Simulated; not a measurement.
A first try at a convergence test of the k-point mesh of BN, space group P6_3mc, using the program, Python API.

Contents of `bn.extxyz`:
```text
4
Lattice="2.536 0.0 0.0 -1.268 2.19624042 0.0 0.0 0.0 4.199" Properties=species:S:1:pos:R:3 pbc="T T T"
B     1.26800000    0.73208014    0.00000000
B    -0.00000000    1.46416028    2.09950000
N     1.26800000    0.73208014    1.57462500
N    -0.00000000    1.46416028    3.67412500
```

The script, `kconv_bn.py`:
```python
"""k-point test for BN."""

import dft as az

bn = az.Crystal.from_extxyz("bn.extxyz")

base = bn.calculation()
base = base.pseudopotentials("paw")
base.occupations("fixed")
base = base.functional("PBE")
base = base.basis(550)
base = base.forces()
base = base.stress()

rows = []
for value in [(3, 3, 2), (6, 6, 4), (12, 12, 4), (12, 12, 6), (12, 12, 8)]:
    rep = base.kpoints(mesh=value).run().report
    rows.append((value, rep["free_energy_ev"] / len(rep["lattice"]["sites"]), rep["n_iterations"], sum(rep["stress_gpa"][i][i] for i in range(3)) / 3, max(abs(f) for row in rep["forces_ev_ang"] for f in row), rep["n_kpoints"]))

print("        mesh   F/atom (eV)    iterations       P (GPa)  max component (eV/A)      k-points")
for row in rows:
    print(f"{str(row[0]):>12s}  {row[1]:12.5f}  {row[2]:12d}  {row[3]:12.3f}  {row[4]:20.4f}  {row[5]:12d}")

# the last row is the reference
for row in rows[:-1]:
    shift = 1000 * (row[1] - rows[-1][1])
    print(f"{row[0]}: {shift:+.2f} meV/atom" + ("  (within 1 meV)" if abs(shift) < 1 else ""))
```

```console
$ python kconv_bn.py
Traceback (most recent call last):
  File "kconv_bn.py", line 17, in <module>
    rep = base.kpoints(mesh=value).run().report
          ~~~~~~~~~~~~~~~~~~~~~~~~~~~~^^
  ...
dft.RefusalError: YAML parse error: `scf.occupations.method` is required: fixed only where the cell keeps a band gap throughout the run, explicit beside scf.occupations.values (under evaluate: without them), else a smearing such as fermi_dirac (scf.occupations.width is optional; its entry in the input reference gives the default)
```
(Library frames cut from the traceback.)

What is wrong, and how is it mended?

The fault: each step returns a new calculation, and this one's result is thrown away. The correction:

```diff
--- before
+++ after
@@ -8,3 +8,3 @@
 base = base.pseudopotentials("paw")
-base.occupations("fixed")
+base = base.occupations("fixed")
 base = base.functional("PBE")
```

The mended script runs so:

```console
$ python kconv_bn.py
        mesh   F/atom (eV)    iterations       P (GPa)  max component (eV/A)      k-points
   (3, 3, 2)    -271.02446             6         9.846                0.1837             6
   (6, 6, 4)    -271.11998             6         8.029                0.0507            21
 (12, 12, 4)    -271.12106             6         8.010                0.0551            57
 (12, 12, 6)    -271.12105             6         8.010                0.0555            76
 (12, 12, 8)    -271.12105             6         8.010                0.0555            95
(3, 3, 2): +96.59 meV/atom
(6, 6, 4): +1.07 meV/atom
(12, 12, 4): -0.01 meV/atom  (within 1 meV)
(12, 12, 6): -0.00 meV/atom  (within 1 meV)
```

What to keep in mind:
- Of the deposited cell: the entry's cell lengths or inner coordinates differ somewhat from later room-temperature determinations.
- Pressure is positive in compression.
- At these settings the cell as given stands under about 8 GPa, so it isn't at this functional's equilibrium volume.
- The starting cell is as deposited in a crystallographic database; the results hold for this polymorph, which needn't be the stable one.
- Shifts are counted from the finest mesh, which is itself no proven limit.
- Wall time of the script: 14 s on 1 thread of Intel(R) Xeon(R) Processor @ 2.30GHz, on a shared host, peak memory 0.5 GiB.
